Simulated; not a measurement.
# LaAl2Ge2 (P-3m1): response to moved atoms and strain, part 2 of 2

Aim: move atoms of LaAl2Ge2 (P-3m1) or strain its cell, and read the forces, the stress and the rise in energy.

unnamed code; DFT HSE06, scalar-relativistic, plane waves, PAW. Earlier steps stand in the parts before.

## Step 3: Strain e4 = +0.03, atoms carried along

Input file input.yaml:

```yaml
crystal:
  lattice:
    - [4.3073415214, 0.0, 0.0]
    - [-2.1536707607, 3.7302671803, 0.0559540077]
    - [0.0, 0.1050345993, 7.0023066189]
  atoms:
    - { symbol: La, position: [0.0, 0.0, 0.0] }
    - { symbol: Al, position: [0.3333333333, 0.6666666667, 0.638046732] }
    - { symbol: Al, position: [0.6666666667, 0.3333333333, 0.361953268] }
    - { symbol: Ge, position: [0.3333333333, 0.6666666667, 0.2711476435] }
    - { symbol: Ge, position: [0.6666666667, 0.3333333333, 0.7288523565] }
basis:
  ecutwfc: 420
  ecutrho_ratio: 4
kpoints:
  mp_grid: { grid: [6, 6, 4] }
hamiltonian:
  xc: hse06
scf:
  occupations: { method: gaussian, width: 0.05 }
output:
  forces: true
  stress: true
  eigenvalues: true
```

The run is started by

```bash
$ dft run input.yaml --threads 4 --pin off --max-ram 8192MiB --backend cpu --events-out ev --progress --plain --runs-dir out
```

The program printed:

```text
Warning: output.stress: scf.convergence.dr2_threshold = 1e-7 eV (the SCF's general default) is looser than the 5e-10 eV advised for a printed stress (1e-10 eV for each atom of the cell: 5). What an SCF threshold leaves in a stress goes as its square root, and in the free energy as the threshold itself, and one threshold admits the most on a small cell: of the crystals measured, under no hybrid functional and no lock of the moments, on runs that ended without the residual-converged pass, on stresses that held no estimate of that error, the worst erred by over 100 MPa in a component at 1e-7 eV an atom and by under 5 at 1e-10. Set scf.convergence.dr2_threshold to 5e-10 eV or tighter. The threshold is an SCF's pass mark: one that does not reach it within its budget of iterations ends unconverged, or closes short of it on a stop that the run arms, and scf.convergence.dr2_threshold's page says what that costs each kind of run
Warning: output.stress: scf.exx.energy_threshold = 1e-6 eV is looser than the 5e-8 eV advised for a stress under a hybrid functional (1e-8 eV for each atom of the cell: 5). Every SCF of the exchange loop can meet its threshold on dr2 while the loop round them stops early: no threshold on dr2 bounds what that leaves in the stress. Set scf.exx.energy_threshold to 5e-8 eV or tighter. The threshold is the loop's pass mark: a loop that does not reach it within its budget of cycles ends unconverged, and scf.exx.energy_threshold's page has the law
Warning: RAYON_NUM_THREADS=4 ignored (pool sized by the plan → 4); use --threads N
Engine: dft, aarch64-unknown-linux-gnu
Pseudopotentials: kind: paw
Pseudopotential: La, paw, valence charge 11, recommended cutoff 420 eV (normal), La.paw
Pseudopotential: Al, paw, valence charge 3, recommended cutoff 420 eV (normal), Al.paw
Pseudopotential: Ge, paw, valence charge 14, recommended cutoff 420 eV (normal), Ge.paw
Functional definition: HSE06
  parameter a = 0.25
  parameter omega = 0.11/bohr
  exchange = pbe_x - a*pbe_x_sr(omega) + a*exact_x_sr(omega)
  correlation = pbe_c
Crystal: 5 atoms, lattice volume = 112.484 Å³
Basis set: ecut = 420 eV, 2197 PW (Γ), exchange–correlation on 60×60×96 points (8 copies of the dense FFT grid, shifted against one another)
Bands: 28, of which v1, the nominal top of the filled ones, is band 23 counted from 1 (22 counted from 0)
Symmetry: 4 space group operations
Space group: C2/m (ITA 12), of the structure as read, at distance tolerance 4.8e-5 Å
k-points: 47 of 144
Non-local potential: La, projectors of the file, l = 0: 3, l = 1: 2, l = 2: 2, l = 3: 3
Non-local potential: Al, projectors of the file, l = 0: 2, l = 1: 2, l = 2: 1
Non-local potential: Ge, projectors of the file, l = 0: 2, l = 1: 2, l = 2: 3, l = 3: 1
PAW form: soft (Blöchl's): semilocal exchange-correlation on the pseudo side does not see the compensation charge
PAW frozen core: La, regenerated for the run's functional, and the local potential with it (the file was generated under x = pbe(κ = 0.804, μ = 0.2195149727645171), c = pbe(β = 0.06672455060314922))
PAW frozen core: Al, regenerated for the run's functional, and the local potential with it (the file was generated under x = pbe(κ = 0.804, μ = 0.2195149727645171), c = pbe(β = 0.06672455060314922))
PAW frozen core: Ge, regenerated for the run's functional, and the local potential with it (the file was generated under x = pbe(κ = 0.804, μ = 0.2195149727645171), c = pbe(β = 0.06672455060314922))
PAW one-centre angular grid: La, 590 points (default); XC on 64 Gauss nodes
PAW one-centre angular grid: Al, 110 points (default); XC on 64 Gauss nodes
PAW one-centre angular grid: Ge, 590 points (default); XC on 64 Gauss nodes
Initial density: superposition of atomic densities (neutral atoms: chi_scale 0, normalization atom), corrected by the library's trained network
Initial wavefunctions: pseudopotential atomic-orbital guess
Functional: x = pbe(κ = 0.804, μ = 0.2195149727645171), c = pbe(β = 0.06672455060314922), warm-up for x = pbe(κ = 0.804, μ = 0.2195149727645171) + 0.25 (exact − pbe) at short range (hse, ω = 0.20786987370883472 Å⁻¹), c = pbe(β = 0.06672455060314922); HSE06 as pw.x's `hse` composes it (authors' and Libxc's form: `xc: wpbeh`)
SCF iter   1: F=—  HF=-15917.448683 eV  |F-HF|=—  |Δ(HF+E_count)|=         —  Δρ=1.78e-3  dr2=1.64e-2  ethr=1.77e-3  ⟨swp⟩=6.2  Hψ=5944  notcnv=0
preconditioner: auto → none  [insulator: Δε(μ)=0.057 eV  Ē_g=5.834 eV  σ=0.050 eV  W_gap=0.57  n_scr=22 (ndim 8)  ℏωp=14.4 eV  f_vac=0.000  D(μ)=1.34/eV (n_scr^D=2)]
SCF iter   2: F=—  HF=-15917.459744 eV  |F-HF|=—  |Δ(HF+E_count)|=   1.11e-2  Δρ=2.42e-3  dr2=5.57e-2  ethr=3.65e-5  ⟨swp⟩=7.1  Hψ=5127  notcnv=0  defer=6
iter 3 solved again at ethr=4.14e-7 eV; its pass at ethr=3.65e-5 eV (dr2=1.86e-4 eV) is discarded
SCF iter   3: F=—  HF=-15917.450539 eV  |F-HF|=—  |Δ(HF+E_count)|=   9.21e-3  Δρ=4.24e-4  dr2=1.79e-4  ethr=4.14e-7  ⟨swp⟩=4.1  Hψ=7219  notcnv=0
SCF iter   4: F=—  HF=-15917.450610 eV  |F-HF|=—  |Δ(HF+E_count)|=   7.18e-5  Δρ=1.57e-4  dr2=4.23e-5  ethr=3.98e-7  ⟨swp⟩=4.4  Hψ=2945  notcnv=0
SCF iter   5: F=—  HF=-15917.450607 eV  |F-HF|=—  |Δ(HF+E_count)|=   3.22e-6  Δρ=5.37e-5  dr2=5.48e-6  ethr=9.41e-8  ⟨swp⟩=4.3  Hψ=3259  notcnv=0
SCF iter   6: F=—  HF=-15917.450609 eV  |F-HF|=—  |Δ(HF+E_count)|=   1.83e-6  Δρ=1.97e-5  dr2=1.67e-6  ethr=1.22e-8  ⟨swp⟩=5.4  Hψ=3363  notcnv=0
SCF iter   7: F=—  HF=-15917.450609 eV  |F-HF|=—  |Δ(HF+E_count)|=   2.68e-7  Δρ=5.58e-6  dr2=1.62e-7  ethr=3.72e-9  ⟨swp⟩=4.4  Hψ=2693  notcnv=0
SCF iter   8: F=—  HF=-15917.450609 eV  |F-HF|=—  |Δ(HF+E_count)|=   2.16e-8  Δρ=2.27e-6  dr2=1.85e-8  ethr=3.59e-10  ⟨swp⟩=5.4  Hψ=3486  notcnv=0
SCF iter   9: F=—  HF=-15917.450609 eV  |F-HF|=—  |Δ(HF+E_count)|=   1.56e-9  Δρ=6.01e-7  dr2=7.17e-10  ethr=4.12e-11  ⟨swp⟩=5.0  Hψ=3313  notcnv=0
[... 1 line left out ...]
SCF 1 converged in 10 iterations: F = -15917.450609 eV  dr2 = 4.49e-10
Initial density: handed on by an earlier stage of this run
Initial wavefunctions: those handed on with the density
Functional: x = pbe(κ = 0.804, μ = 0.2195149727645171) + 0.25 (exact − pbe) at short range (hse, ω = 0.20786987370883472 Å⁻¹), c = pbe(β = 0.06672455060314922); HSE06 as pw.x's `hse` composes it (authors' and Libxc's form: `xc: wpbeh`)
Exchange kernel: α = 0.2500, screened, ω = 0.2079 Å⁻¹, Wigner–Seitz truncation, v(0) = 1046.8809 eV·Å³, q-mesh 6×6×4, nearest image of the exchange supercell L = 25.84 Å, pair-density grid 18×18×30, without the augmentation charges, whose exchange is taken in its separable form by FFT convolution over the k-point mesh (sized by the pseudopotential files, 25×25×48 at the most), smooth part of the exact exchange by density-matrix convolution
Frozen-core exchange: fock
[... 2 lines left out ...]
eigensolver tolerance schedule calibrated: the retry pair's looser diagonalisation under-reported the residual by θ = 0.65 (0.21/decade); ethr = c·dr2/N_el runs at the constant in force after the calibration composes with the one it found (an armed cap, an earlier calibration), c = 2.3e-2
preconditioner: auto → Kerker (q_TF=auto, 2.342 Å⁻¹)  [metal: Δε(μ)=0.049 eV  Ē_g=7.804 eV  σ=0.050 eV  W_gap=0.49  n_scr=22 (ndim 8)  ℏωp=14.4 eV  f_vac=0.000  D(μ)=1.13/eV (n_scr^D=2)]
[... 1 line left out ...]
preconditioner: auto → none  [insulator: Δε(μ)=0.058 eV  Ē_g=7.706 eV  σ=0.050 eV  W_gap=0.57  n_scr=22 (ndim 8)  ℏωp=14.4 eV  f_vac=0.000  D(μ)=1.14/eV (n_scr^D=2)]
[... 5 lines left out ...]
SCF iter   8: F=—  HF=-15924.651248 eV  |F-HF|=—  |Δ(HF+E_count)|=   4.99e-4  Δρ=1.07e-4  dr2=2.16e-5  ethr=1.78e-9  ⟨swp⟩=8.1  Hψ=6915  notcnv=0  defer=152
SCF iter   9: F=-15924.651241 eV  HF=-15924.651241 eV  |F-HF|=2.64e-7  |Δ(HF+E_count)|=   6.77e-6  Δρ=9.85e-6  dr2=1.75e-6  ethr=1.78e-9  ⟨swp⟩=6.0  Hψ=4961  notcnv=0  defer=12
SCF 2 stopped early in 9 iterations: F = -15924.651241 eV  dr2 = 1.75e-6
  Residual-converged pass: ⟨swp⟩=3.3  Hψ=3347  notcnv=0  max |occ|·‖R‖ = 6.6e-6 eV (tolerance 6.7e-6 eV)  dr2=1.75e-6  dr2_onsite=2.85e-8  max |Δocc| = 2.0e-9
hybrid outer 1: dexx = +2.322e-2 eV, tail = 6.55e-5 eV
Exchange kernel: α = 0.2500, screened, ω = 0.2079 Å⁻¹, Wigner–Seitz truncation, v(0) = 1046.8809 eV·Å³, q-mesh 6×6×4, nearest image of the exchange supercell L = 25.84 Å, pair-density grid 18×18×30, without the augmentation charges, whose exchange is taken in its separable form by FFT convolution over the k-point mesh (sized by the pseudopotential files, 25×25×48 at the most), smooth part of the exact exchange by density-matrix convolution
Frozen-core exchange: fock
SCF iter   1: F=—  HF=-15924.650956 eV  |F-HF|=—  |Δ(HF+E_count)|=         —  Δρ=6.66e-5  dr2=8.44e-6  ethr=7.28e-7  ⟨swp⟩=11.8  Hψ=4412  notcnv=0
preconditioner: auto → none  [insulator: Δε(μ)=0.063 eV  Ē_g=7.413 eV  σ=0.050 eV  W_gap=0.62  n_scr=22 (ndim 8)  ℏωp=14.4 eV  f_vac=0.000  D(μ)=1.33/eV (n_scr^D=2)]
SCF iter   2: F=—  HF=-15924.650955 eV  |F-HF|=—  |Δ(HF+E_count)|=   9.83e-7  Δρ=1.52e-5  dr2=4.30e-7  ethr=1.65e-8  ⟨swp⟩=4.4  Hψ=3366  notcnv=0
SCF iter   3: F=—  HF=-15924.650956 eV  |F-HF|=—  |Δ(HF+E_count)|=   1.80e-6  Δρ=7.89e-6  dr2=6.40e-8  ethr=3.73e-10  ⟨swp⟩=6.2  Hψ=5602  notcnv=0  defer=137
SCF iter   4: F=—  HF=-15924.650956 eV  |F-HF|=—  |Δ(HF+E_count)|=   2.81e-8  Δρ=1.13e-6  dr2=8.33e-9  ethr=1.05e-10  ⟨swp⟩=4.7  Hψ=3802  notcnv=0  defer=100
SCF iter   5: F=—  HF=-15924.650956 eV  |F-HF|=—  |Δ(HF+E_count)|=   5.84e-8  Δρ=1.24e-6  dr2=2.13e-9  ethr=4.65e-12  ⟨swp⟩=7.1  Hψ=5350  notcnv=0  defer=111  reapply=1
SCF iter   6: F=—  HF=-15924.650956 eV  |F-HF|=—  |Δ(HF+E_count)|=  4.26e-10  Δρ=6.89e-7  dr2=8.56e-10  ethr=4.36e-12  ⟨swp⟩=5.5  Hψ=4135  notcnv=0  defer=48
SCF iter   7: F=—  HF=-15924.650956 eV  |F-HF|=—  |Δ(HF+E_count)|=  4.37e-10  Δρ=1.83e-7  dr2=4.43e-10  ethr=1.54e-12  ⟨swp⟩=4.2  Hψ=3395  notcnv=0  defer=26
SCF iter   8: F=-15924.650956 eV  HF=-15924.650956 eV  |F-HF|=2.55e-11  |Δ(HF+E_count)|=   2.85e-9  Δρ=1.90e-7  dr2=6.75e-11  ethr=1.00e-12  ⟨swp⟩=5.8  Hψ=3568  notcnv=0
SCF 3 converged in 8 iterations: F = -15924.650956 eV  dr2 = 6.75e-11
  Residual-converged pass: ⟨swp⟩=3.1  Hψ=3364  notcnv=0  max |occ|·‖R‖ = 2.6e-7 eV (tolerance 2.7e-7 eV)  dr2=6.99e-11  dr2_onsite=4.63e-12  max |Δocc| = 2.0e-12
hybrid outer 2: dexx = +2.173e-6 eV, tail = 2.93e-8 eV, Δε = 3.03e-3 eV (about 8.32e-5 eV left of the loop's levels), ΔF = 1.16e-3 eV/Å (tail 4.33e-4)
hybrid SCF converged: 2 outer / 17 inner (+10 warm-up), last move |dexx| = 2.17e-6 eV, tail = 2.93e-8 eV
Stability not checked: this state was not tested for a lower state beside it, because the functional holds exact exchange (a hybrid, or Hartree-Fock), whose exchange loop this test does not read (fock_operator; see scf.lower_state_search)
Free energy (F): -15924.650956 eV
Frozen-core exchange: fock
Harris-Foulkes:  -15924.650956 eV  (|F-HF|=2.55e-11)
Internal energy: -15924.649297 eV  (E = F + TS)
E sigma→0 (E₀):  -15924.650127 eV
Entropy (-TS):   -0.001660 eV (-0.332 meV/atom)
Fermi energy:    9.735520 eV
--- Per-component energies (eV) ---
  E_band       = -391.389524
  E_kinetic    = 459.515198
  E_local      = -5592.340898  (includes V_loc(G=0)·N_el)
  E_nonlocal   = 951.852178
  E_hartree    = 2461.032060
  E_xc         = -300.846735
  E_vxc        = -271.671503  (∫ρ·V_xc dr)
  E_exx        = -137.505956  (= α·E_x^exact, valence–valence)
  E_paw        = -10329.540382  (= ΣΔE_a)
  E_vpaw       = -585.797561  (= ΣTr[D̂ρ^β])
  E_aug_tail   = 0.000587  (compensation charges beyond the density's cutoff)
  E_ewald      = -3435.824844
  E_core_change = -0.990506  (= ΣΔE_core)
  E_smearing   = -0.001660  (= −TS)
  E_closure    = 0.000000  (closes the sum)
  Σ components = -15924.650956   (vs F -15924.650956, Δ=0.00e0)
--- Forces (eV/Å), atoms counted from 1 ---
  atom   1  La     0.00000000     0.00000000     0.00000000
  atom   2  Al     0.00000000     0.08275649    -0.00707593
  atom   3  Al     0.00000000    -0.08275649     0.00707593
  atom   4  Ge     0.00000000     0.01396917     0.01145431
  atom   5  Ge     0.00000000    -0.01396917    -0.01145431
  max |Σ_I F_I| component: 0.00e0 eV/Å
--- Stress (GPa, compression-positive) ---
        0.627071       0.000000       0.000000
        0.000000      -0.638087      -1.815249
        0.000000      -1.815248       0.021079
  P = ⅓ Tr σ = 0.0034 GPa (0.034 kbar)
--- Band table (eV; the first three rows and the last of 47) ---
  k-point 0: bands = ["-26.2441", "-18.0264", "-18.0258", "-18.0243", "-18.0241", "-18.0057", "-18.0056", "-17.9998", "-17.9977", "-17.9959", "-17.9945", "-9.0781", "-8.6853", "-8.6821", "-2.9644", "-0.3525", "3.6576", "6.8787", "6.9858", "8.5843", "8.9104", "8.9710", "9.6622", "10.1672", "10.6926", "10.8051", "11.1972", "11.4817"]
  k-point 1: bands = ["-26.2440", "-18.0271", "-18.0251", "-18.0251", "-18.0234", "-18.0058", "-18.0054", "-17.9996", "-17.9978", "-17.9957", "-17.9947", "-9.0850", "-8.6853", "-8.6820", "-2.7624", "-0.7985", "4.3602", "7.0610", "7.1588", "7.9210", "8.3776", "8.4243", "8.9052", "10.4811", "10.5949", "10.6202", "11.8490", "12.0995"]
  k-point 2: bands = ["-26.2440", "-18.0274", "-18.0255", "-18.0248", "-18.0231", "-18.0059", "-18.0054", "-17.9994", "-17.9979", "-17.9952", "-17.9952", "-9.0919", "-8.6852", "-8.6819", "-2.4613", "-1.2981", "5.5012", "6.5526", "7.5362", "7.6142", "7.6524", "7.7167", "8.9638", "10.3689", "10.4181", "10.4222", "12.6727", "12.7946"]
  k-point 46: bands = ["-26.2126", "-18.0253", "-18.0243", "-18.0225", "-18.0215", "-18.0042", "-18.0037", "-18.0001", "-17.9983", "-17.9956", "-17.9940", "-9.1135", "-8.9138", "-8.8514", "-1.1683", "-0.3314", "3.0963", "3.5368", "5.2679", "6.1008", "6.9520", "7.1844", "10.1526", "10.9850", "11.7120", "12.4474", "12.7684", "13.1122"]
```

Run time: 1.9 min. Hardware: 4 threads of Arm Neoverse V1, shared host; peak memory 4.8 GiB.

Result: volume 22.497 Å³/atom, pressure 0.00 GPa, a metal on this mesh.

Forces on the atoms, as numbers:

```csv
atom,x (eV/Å),y (eV/Å),z (eV/Å)
Al2,0.000,0.083,-0.007
Al3,0.000,-0.083,0.007
Ge4,0.000,0.014,0.011
Ge5,0.000,-0.014,-0.011
```

## Step 4: The distortions side by side

The summary covers parts 1 to 2.

| change | change of free energy (meV/atom) | largest force (eV/Å) | largest change of stress (GPa) |
| --- | --- | --- | --- |
| atom 3 (Al) moved 0.02 Å along z | 0.26 | 0.129 | 0.20 |
| strain e4 = +0.03, atoms carried along | 3.87 | 0.083 | 1.82 |

Moving atom 3 by 0.02 Å meets a restoring force of 0.129 eV/Å along the move, a force constant of about 6.5 eV/Å². The strain e4 = +0.03 changes that stress component by -1.82 GPa (compression positive), a ratio of 61 GPa; that is a secant over a finite strain with the atoms carried along, not the elastic constant. No change lowers the energy by more than 0.5 meV/atom; other distortions weren't tried. The program warned that the SCF threshold is loose for the stress of this hybrid run. For a metal under a hybrid functional this mesh is coarse.
